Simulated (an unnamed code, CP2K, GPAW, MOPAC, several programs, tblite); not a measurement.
What each method gives for CdGa2Se4 (I-4)

A 7-atom cell of CdGa2Se4 started from a crystallographic database, relaxed with r2SCAN in the unnamed code, was computed with several methods. Space group I-4 (No. 82), tetragonal; a = 5.810 Å, c = 10.830 Å in the conventional setting, 26.11 Å³ an atom. Cd is surrounded by 4 Se at 2.66 Å; Ga is surrounded by 4 Se at 2.42 Å; Se is surrounded by 2 Ga at 2.42 Å and 1 Cd at 2.66 Å. No spin polarisation and no zero-point or thermal motion.

```cif
data_structure
_symmetry_space_group_name_H-M 'I-4'
_symmetry_Int_Tables_number 82
_cell_length_a 5.8098
_cell_length_b 5.8098
_cell_length_c 10.8299
_cell_angle_alpha 90.000
_cell_angle_beta 90.000
_cell_angle_gamma 90.000
_cell_volume 365.55
loop_
_atom_site_label
_atom_site_type_symbol
_atom_site_symmetry_multiplicity
_atom_site_Wyckoff_symbol
_atom_site_fract_x
_atom_site_fract_y
_atom_site_fract_z
_atom_site_occupancy
Cd1 Cd 2 a 0.00000 0.00000 0.00000 1
Ga1 Ga 2 c 0.00000 0.50000 0.25000 1
Ga2 Ga 2 b 0.50000 0.50000 0.00000 1
Se1 Se 8 g 0.27208 0.26330 0.13755 1
```

Gaps and times are for a single point on this cell; volume and bulk modulus come from each method's own relaxation or energy curve at fixed shape, which is too stiff where a cell has free coordinates or axes. Times are rough, from shared hosts (Intel Xeon Platinum 8375C CPU @ 2.90GHz), and each method has its own mesh and cell size. A double dagger marks a value from a curve with shape and coordinates held. PM7 (MOPAC): levels, charges or heat of formation failed a check of plausibility, so no values are given. PM6 (MOPAC), PM7 (MOPAC), GFN1-xTB (tblite), GFN2-xTB (tblite) treat a cluster of cells at its zone centre, which samples few k points: where these miss a band edge, the gap comes out too large for that reason alone. Gaps from k meshes are read at a limited set of points (mesh, symmetry points, PBE's band edges), so each method's own least gap may be somewhat smaller. xTB and the PM methods were fitted mostly to molecules, and can miss a solid's gap by electronvolts. Minimal bases can be far off for gaps. GLLB-SC's gap includes the derivative discontinuity. d marks a direct gap, i an indirect one (no mark: not told apart), a dash a value that wasn't computed or didn't pass its checks.

```tsv
method	kind	gap (eV)	own volume (Å³/atom)	bulk modulus (GPa)	atoms computed	processor time
PM6 (MOPAC)	semi-empirical	2.88	–	–	56	–
PM7 (MOPAC)	semi-empirical	–	–	–	56	–
light PBE (260 eV and a coarse mesh)	light plane-wave	1.44 d	–	–	7	3.6 s
GFN1-xTB (tblite)	tight binding	1.15	26.42‡	54‡	56	–
GFN2-xTB (tblite)	tight binding	3.20	27.78‡	37‡	56	–
PBE	semilocal	1.47 d	27.00	51‡	7	34 s
PBE/SZV (CP2K)	small basis	1.56 d	–	–	7	–
GLLB-SC (GPAW)	model potential	2.55	–	–	7	–
r2SCAN	semilocal	1.95 d	26.11	59‡	7	75 s
PBE/DZVP (CP2K)	small basis	1.46 d	27.39‡	49‡	7	–
```

Against r2SCAN (1.95 eV) and with closed or daggered gaps left aside, the nearest gap at the points sampled is that of PBE/SZV (CP2K) (-0.39 eV) and the farthest that of GFN2-xTB (tblite) (+1.25 eV). r2SCAN is only a yardstick of convenience: semilocal gaps usually lie below measured ones, which GLLB-SC and hybrids aim to mend.

Volumes against r2SCAN's: PBE +3.4 %.

The runs are scalar-relativistic, without spin-orbit coupling.
